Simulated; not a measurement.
# CdIn2Te4: the cost of one run

Program: an electronic-structure code. Level of theory: DFT PBEsol, plane waves, PAW, scalar-relativistic, no spin polarisation. These are calculated values, not measurements.

**1. Starting point**

The cell holds 7 atoms (CdIn2Te4): a = 6.155 Å, b = 6.155 Å, c = 7.535 Å, α = 65.89°, β = 65.89°, γ = 90.00°.

Coordinates:

```
CELL_PARAMETERS angstrom
0.00000 6.15494 0.00000
6.15494 0.00000 0.00000
3.07747 3.07747 -6.15048
ATOMIC_POSITIONS crystal
Cd 0.00000 0.00000 0.00000
In 0.50000 0.50000 0.00000
In 0.75000 0.25000 0.50000
Te 0.37000 0.39000 0.74000
Te 0.61000 0.11000 0.26000
Te 0.89000 0.87000 0.74000
Te 0.13000 0.63000 0.26000
```

**2. Dynamics**

File input.yaml:

```yaml
crystal:
  lattice:
    - [0.0, 6.15494, 0.0]
    - [6.15494, 0.0, 0.0]
    - [3.07747, 3.07747, -6.150476]
  atoms:
    - { symbol: Cd, position: [0.0, 0.0, 0.0] }
    - { symbol: In, position: [0.5, 0.5, 0.0] }
    - { symbol: In, position: [0.75, 0.25, 0.5] }
    - { symbol: Te, position: [0.37, 0.39, 0.74] }
    - { symbol: Te, position: [0.61, 0.11, 0.26] }
    - { symbol: Te, position: [0.89, 0.87, 0.74] }
    - { symbol: Te, position: [0.13, 0.63, 0.26] }
kpoints:
  mp_grid: { grid: [3, 3, 3] }
magnetization:
  spin_polarized: false
scf:
  occupations: { method: tetrahedron }
  mixing: { preconditioner: kerker_dos }
hamiltonian:
  pseudopotentials: { kind: paw }
  xc: pbesol
basis:
  ecutwfc: 420
md:
  timestep: 1.0
  n_steps: 40
  ensemble: nvt_langevin
  temperature: 300.0
  initial_velocities: maxwell_boltzmann
  seed: 415669
```

On the command line:

```bash
$ dft run input.yaml --threads 2 --pin off --max-ram 2560MiB --backend cpu --events-out ev --progress --plain --runs-dir out
```

What time and memory should one allow on 2 threads of an Arm CPU, shared host?

About 8.6 min, with a peak of 0.75 GiB.
